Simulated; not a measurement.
TiSe, 4 atoms in the cell. Symmetry: P4/nmm, No. 129, tetragonal system. Conventional cell: a = 4.178 Å, b = 4.178 Å, c = 5.984 Å, α = 90.00°, β = 90.00°, γ = 90.00°. Se (site symmetry 4mm) has 4 Ti at 2.53 Å as nearest neighbours. Ti (site symmetry -4m2) is surrounded by 4 Se at 2.53 Å. The cell comes from a database or a generator and needn't be the stable form of this composition.

```yaml
Program: an electronic-structure code
Task: single point
Functional: HSE06 form with a typed share of exact exchange
Potentials_or_basis: built-in PAW
Cutoff: "420 eV (not typed: the program's choice for these potentials)"
k_mesh: 4 × 4 × 3
Occupations: fermi-dirac, width 0.05 eV
Spin: no spin polarisation
Screening_1/Å: 0.2
Share_of_exact_exchange: 0.2
```

Potentials or basis: built-in PAW.

The run is started by

```console
$ dft run input.yaml --threads 2 --pin off --max-ram 5632MiB --backend cpu --events-out ev --progress --plain --runs-dir out
```

Hardware: 2 threads of Intel(R) Xeon(R) Platinum 8259CL CPU @ 2.50GHz (Skylake/Cascade Lake) (shared host).

**Question.** Estimate the wall time of this run.

**Answer.** It took 49 s on 2 threads of Intel(R) Xeon(R) Platinum 8259CL CPU @ 2.50GHz (Skylake/Cascade Lake) (shared host), peak memory 1.6 GiB. Counts: scf iterations 28, plane waves 1989, k points 12, bands 34.
